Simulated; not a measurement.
**HfV₂: settings compared**

Input:

```yaml
crystal:
  lattice:
    - [0.0, 3.658181, 3.658181]
    - [3.658181, 0.0, 3.658181]
    - [3.658181, 3.658181, 0.0]
  atoms:
    - { symbol: V, position: [0.625, 0.625, 0.625] }
    - { symbol: V, position: [0.125, 0.625, 0.625] }
    - { symbol: V, position: [0.625, 0.625, 0.125] }
    - { symbol: V, position: [0.625, 0.125, 0.625] }
    - { symbol: Hf, position: [0.0, 0.0, 0.0] }
    - { symbol: Hf, position: [0.25, 0.25, 0.25] }
  symmetry: { tolerance: 0.0003 }
kpoints:
  mp_grid: { grid: [4, 4, 4], shift: [0, 0, 0] }
magnetization:
  spin_polarized: false
scf:
  occupations: { method: fermi_dirac }
hamiltonian:
  pseudopotentials: { kind: paw }
  xc: pbe
basis:
  ecutwfc: 420
output:
  forces: true
  stress: true
  eigenvalues: true
```

Launch command:

```bash
dft run input.yaml --threads 1 --pin off --max-ram 2560MiB --backend cpu --events-out ev --progress --plain --runs-dir out
```

Origin of the cell: a database entry, scaled a little.

The smearing width isn't typed, so it takes its default of 0.1 eV.

Output of this run (shortened):

```
Pseudopotentials: kind: paw
Pseudopotential: V, paw, valence charge 13, recommended cutoff 420 eV (normal), V.paw
Pseudopotential: Hf, paw, valence charge 26, recommended cutoff 420 eV (normal), Hf.paw
Functional definition: PBE
  exchange = pbe_x(kappa = kappa, mu = beta*pi^2/3)
  correlation = pbe_c(beta = beta)
Crystal: 6 atoms, lattice volume = 97.910 Å³
Basis set: ecut = 420 eV, 1917 PW (Γ), exchange–correlation on 72×72×72 points (8 copies of the dense FFT grid, shifted against one another)
Bands: 63, of which v1, the nominal top of the filled ones, is band 52 counted from 1 (51 counted from 0)
Symmetry: 48 space group operations
Space group: Fd-3m (ITA 227), of the structure as read, at distance tolerance 1.4e-3 Å
k-points: 8 of 64
[… 4 lines left out …]
Initial density: superposition of atomic densities (neutral atoms: chi_scale 0, normalization atom), corrected by the library's trained network
Functional: x = pbe(κ = 0.804, μ = 0.219515), c = pbe(β = 0.066725)
SCF iter   1: F=—  HF=-43092.384041 eV  Δρ=1.97e-3  dr2=4.37e-3
SCF iter   2: F=—  HF=-43092.384258 eV  Δρ=1.15e-3  dr2=1.36e-3
SCF iter   3: F=—  HF=-43092.384227 eV  Δρ=2.22e-4  dr2=4.26e-5
SCF iter   4: F=—  HF=-43092.384220 eV  Δρ=8.24e-5  dr2=7.72e-6
SCF iter   5: F=—  HF=-43092.384216 eV  Δρ=3.95e-5  dr2=6.87e-7
SCF iter   6: F=-43092.384216 eV  HF=-43092.384216 eV  Δρ=1.11e-5  dr2=4.37e-8
SCF 1 converged in 6 iterations: F = -43092.384216 eV  dr2 = 4.37e-8
SCF converged after 6 iterations
Free energy (F): -43092.384216 eV
Harris-Foulkes:  -43092.384216 eV  (|F-HF|=3.21e-8)
Internal energy: -43091.951870 eV  (E = F + TS)
E sigma→0 (E₀):  -43092.168043 eV
Entropy (-TS):   -0.432345 eV (-72.058 meV/atom)
Fermi energy:    17.834039 eV
--- Per-component energies (eV) ---
  E_band       = -490.709588
  E_kinetic    = 2194.715023
  E_local      = -13869.002830  (includes V_loc(G=0)·N_el)
  E_nonlocal   = -2667.953398
  E_hartree    = 6497.481730
  E_xc         = -1122.009269
  E_vxc        = -1193.927141  (∫ρ·V_xc dr)
  E_paw        = -18307.949952  (= ΣΔE_a)
  E_vpaw       = 2050.490879  (= ΣTr[D̂ρ^β])
  E_aug_tail   = 0.001062  (compensation charges beyond the density's cutoff)
  E_ewald      = -15817.234236
  E_smearing   = -0.432345  (= −TS)
  Σ components = -43092.384216   (vs F -43092.384216, Δ=0.00e0)
--- Forces (eV/Å), atoms counted from 1 ---
  atom   1  V      0.000000    -0.000000     0.000000
  atom   2  V      0.000000    -0.000000     0.000000
  atom   3  V      0.000000    -0.000000     0.000000
  atom   4  V      0.000000    -0.000000    -0.000000
  atom   5  Hf    -0.000000     0.000000     0.000000
  atom   6  Hf    -0.000000     0.000000    -0.000000
  max |Σ_I F_I| component: 0.0 eV/Å
--- Stress (GPa, compression-positive) ---
        0.966594      -0.000000       0.000000
       -0.000000       0.966594       0.000000
        0.000000      -0.000000       0.966594
  P = ⅓ Tr σ = 0.9666 GPa (9.666 kbar)
```

The same input was run again with these changes:

1. `hamiltonian.pseudopotentials` { kind: paw } → { kind: paw, source: jth }
2. `scf.occupations.width` default → 0.01
3. `scf.eigensolver.kind` default → davidson; `basis.precision` default → f64
4. `crystal.lattice` scaled; `scf.max_iter` default → 75

```tsv
run	end	SCF iterations	P (GPa)	max force component (eV/Å)	moment (μB)	ΔE(σ→0) (meV/atom)
base	converged	6	0.97	0.000	–	0
1	converged	8	1.24	0.000	–	–
2	converged	7	-0.22	0.000	–	6.13
3	converged	7	0.97	0.000	–	0.00
4	converged	9	320.17	0.000	–	–
```

Energies are compared only where functional, datasets, charge and starting cell are the same.

Not properties of the system: run 4 (a lattice far too small).

Caveats of the base run: no spin polarisation, so a magnetic state may lie lower; no spin-orbit coupling, though heavy elements are present; the k mesh is coarse if the cell is a metal.

Run 1: the cutoff lies below the datasets' advice.

The base run took 1.8 s of wall time on 1 CPU thread(s) of a shared host, from the program's own first density.
